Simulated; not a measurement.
NbRh:

```
Rh Nb
1.0
     2.84200    0.00000    0.00000
     0.00000    2.84200    0.00000
     0.00000    0.00000    3.80900
Rh Nb
1 1
Direct
  0.50000 0.50000 0.50000
  0.00000 0.00000 0.00000
```

```yaml
Program: an electronic-structure code
Task: relaxation of cell and atoms
Functional: LDA
Potentials_or_basis: built-in PAW
Cutoff: "420 eV (not typed: the program's choice for these potentials)"
k_mesh: 9 × 9 × 7
Occupations: fermi-dirac, width 0.05 eV
Spin: no spin polarisation
```

At the start: volume 15.38 Å³/atom.

**Question.** Where does the relaxation end?

**Answer.** It ends after 5 steps and the volume is 14.99 Å³/atom (-2.5 %); space group P4/mmm (No. 123, to 0.05 Å).

Step by step:
| step | energy change (eV) | largest force (eV/Å) | volume (Å³) |
| --- | --- | --- | --- |
| 1 | 0.0000 | 0.0000 | 30.77 |
| 2 | -0.0191 | 0.0000 | 30.05 |
| 3 | -0.0193 | 0.0000 | 29.99 |
| 4 | -0.0193 | 0.0000 | 29.98 |
| 5 | -0.0191 | 0.0000 | 29.98 |

Final structure:
```cif
data_structure
_symmetry_space_group_name_H-M 'P 1'
_symmetry_Int_Tables_number 1
_cell_length_a 2.8013
_cell_length_b 2.8013
_cell_length_c 3.8207
_cell_angle_alpha 90.000
_cell_angle_beta 90.000
_cell_angle_gamma 90.000
_cell_volume 29.98
loop_
_atom_site_label
_atom_site_type_symbol
_atom_site_fract_x
_atom_site_fract_y
_atom_site_fract_z
_atom_site_occupancy
Rh1 Rh 0.50000 0.50000 0.50000 1
Nb1 Nb 0.00000 0.00000 0.00000 1
```

Caveat: the plane-wave basis is chosen anew once the cell has moved, so the energies of steps on either side of that aren't comparable; the PAW data sets come from PBE, with cores solved anew for the run's functional, which leaves a small shift of forces and pressure.

Cost: the LDA cell relaxation behind this (2 atoms in its input) took 6.4 s on 2 threads of Arm Neoverse V2, with a peak memory of 0.32 GiB. The command was `dft run input.yaml --threads 2 --pin off --max-ram 5632MiB --backend cpu --events-out ev --progress --plain --runs-dir out`. The host was shared, so the time is rough. The program was a development build.
